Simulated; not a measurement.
## Bands of ZrS

```
CELL_PARAMETERS angstrom
0.00000 2.62500 2.62500
2.62500 0.00000 2.62500
2.62500 2.62500 0.00000
ATOMIC_POSITIONS crystal
Zr 0.00000 0.00000 0.00000
S 0.50000 0.50000 0.50000
```

Atoms are numbered in the order listed.

The cell is COD entry 9008781, as deposited and not checked against the literature; nothing was relaxed. It differs from other determinations.

These are results of an electronic-structure code, DFT, PBE, all-electron LAPW, scalar-relativistic, not measurements.

Numerical set-up: a Γ-centred 9×9×9 k mesh, Fermi–Dirac smearing of 0.03 eV, basis error target 0.5 meV/atom, no spin polarisation.

Points in fractions of the reciprocal vectors of this cell: Γ (0, 0, 0), X (0.5, 0, 0.5), U (0.625, 0.25, 0.625), K (0.375, 0.375, 0.75), L (0.5, 0.5, 0.5), W (0.5, 0.25, 0.75). The path joins them by straight lines in the order Γ–X–U–K–Γ–L–W–X; legs that retrace an earlier one aren't tabulated. Energies are in eV from the Fermi level.

List the levels at X between -5 and -1 eV.

-4.44 (×2), -3.37.

List the levels at L between -5 and -1 eV.

none.

List the levels at K between -5 and -1 eV.

-1.42.

What is the band gap?

none: bands cross the Fermi level, a metal.

Timing: the run behind this (2 atoms in its input) took 9.5 s of wall time on one thread (processor not recorded). The program was a development build.
